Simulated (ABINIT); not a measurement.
The system is Li3ClO.

```
CELL_PARAMETERS angstrom
3.90834 0.00000 0.00000
0.00000 3.90834 0.00000
0.00000 0.00000 3.90834
ATOMIC_POSITIONS crystal
Cl 0.00000 0.00000 0.00000
O 0.50000 0.50000 0.50000
Li 0.50000 0.50000 0.00000
Li 0.50000 0.00000 0.50000
Li 0.00000 0.50000 0.50000
```

The cell comes from a database or a generator and needn't be the stable form of this composition.

- Program: ABINIT 10.8.3 (patched build)
- Task: relaxation of cell and atoms
- Functional: LDA
- Potentials or basis: PseudoDojo NC SR LDA v0.4.1 standard
- Cutoff: 1143 eV
- k mesh: 5 × 5 × 5
- Occupations: fermi-dirac, width 0.05 eV
- Spin: no spin polarisation

At the start: pressure -5.5 GPa; volume 11.94 Å³/atom.

Q: Where does the relaxation end?

A: Over 5 steps the energy falls by 23.2 meV/atom and the volume is 10.71 Å³/atom (-10.3 %); space group Pm-3m (No. 221, to 0.05 Å).

Step by step:
| step | energy change (eV) | largest force (eV/Å) | pressure (GPa) | volume (Å³) |
| --- | --- | --- | --- | --- |
| 1 | 0.0000 | 0.0000 | -5.51 | 59.70 |
| 2 | -0.0323 | 0.0000 | -4.82 | 58.70 |
| 3 | -0.1141 | 0.0000 | 0.89 | 52.81 |
| 4 | -0.1161 | 0.0000 | -0.10 | 53.63 |
| 5 | -0.1161 | 0.0000 | 0.00 | 53.54 |

Final structure:
```yaml
crystal:
  lattice:
    - [3.76908, 0.00000, 0.00000]
    - [0.00000, 3.76908, 0.00000]
    - [0.00000, 0.00000, 3.76908]
  atoms:
    - { symbol: Cl, position: [0.00000, 0.00000, 0.00000] }
    - { symbol: O, position: [0.50000, 0.50000, 0.50000] }
    - { symbol: Li, position: [0.50000, 0.50000, 0.00000] }
    - { symbol: Li, position: [0.50000, 0.00000, 0.50000] }
    - { symbol: Li, position: [0.00000, 0.50000, 0.50000] }
```

A run of the LDA cell relaxation behind this (5 atoms in its input) took 4.2 min (wall time) on one thread of Intel Xeon at 2.7 GHz. Launch command: `abinit run.abi > log 2>&1`. The host was shared with other jobs, which can slow a run.
